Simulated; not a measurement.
# How far is PAW off for Cu$_{2}$Se?

```
Cu Se
1.0
     0.00000    2.92000    2.92000
     2.92000    0.00000    2.92000
     2.92000    2.92000    0.00000
Cu Se
2 1
Cartesian
  4.3800 4.3800 4.3800
  2.9200 2.9200 2.9200
  0.0000 0.0000 0.0000
```

Atoms are numbered in the order listed.

The geometry is COD entry 9008064, unchecked; take it as a test cell. It is an old determination, and later ones may differ.

Methods: DFT, LDA, PAW with the program's default frozen-core files, scalar-relativistic; DFT, LDA, all-electron PAW with datasets made for the crystal, scalar-relativistic; DFT, LDA, all-electron LAPW, scalar-relativistic.

For PAW: a Γ-centred 12×12×12 k mesh, Fermi–Dirac smearing of 0.05 eV, cutoff 420 eV, no spin polarisation; the PAW files were made with PBE, and the program remakes their frozen cores for this functional. The crystal-made all-electron datasets (AE datasets) take a cutoff of 300 eV at this cell. LAPW targets a basis error of 0.5 meV/atom. The runs share mesh, smearing and spin set-up. Plane-wave (PAW) pressures include the program's estimate of the Pulay term.

Stress and pressure are positive in compression.

Levels count from the Fermi level.

```json
{"quantity": "pressure (GPa)", "PAW": "-10.06", "AE datasets": "-10.07", "LAPW": "-10.07"}
{"quantity": "highest filled level at W (eV)", "PAW": "-1.571", "AE datasets": "-1.572", "LAPW": "-1.572"}
{"quantity": "lowest empty level at W (eV)", "PAW": "2.563", "AE datasets": "2.563", "LAPW": "2.563"}
{"quantity": "highest filled level at Γ (eV)", "PAW": "-0.200", "AE datasets": "-0.200", "LAPW": "-0.200"}
{"quantity": "lowest empty level at Γ (eV)", "PAW": "5.349", "AE datasets": "5.352", "LAPW": "5.353"}
{"quantity": "highest filled level at L (eV)", "PAW": "-0.195", "AE datasets": "-0.195", "LAPW": "-0.195"}
{"quantity": "lowest empty level at L (eV)", "PAW": "0.749", "AE datasets": "0.751", "LAPW": "0.751"}
```

PAW's pressure differs from the LAPW value by about 0.01 GPa or less.

Timing: 3 timed runs behind this (inputs of 3 atoms) needed 38 s to 2.2 min of wall time each, on one thread of Arm Neoverse V2. Launch command: `dft run input.yaml --threads 1 --pin off --max-ram 4096MiB --backend cpu --events-out ev --progress --plain --runs-dir out`. The hosts were shared, so the times are rough. The program was a development build.
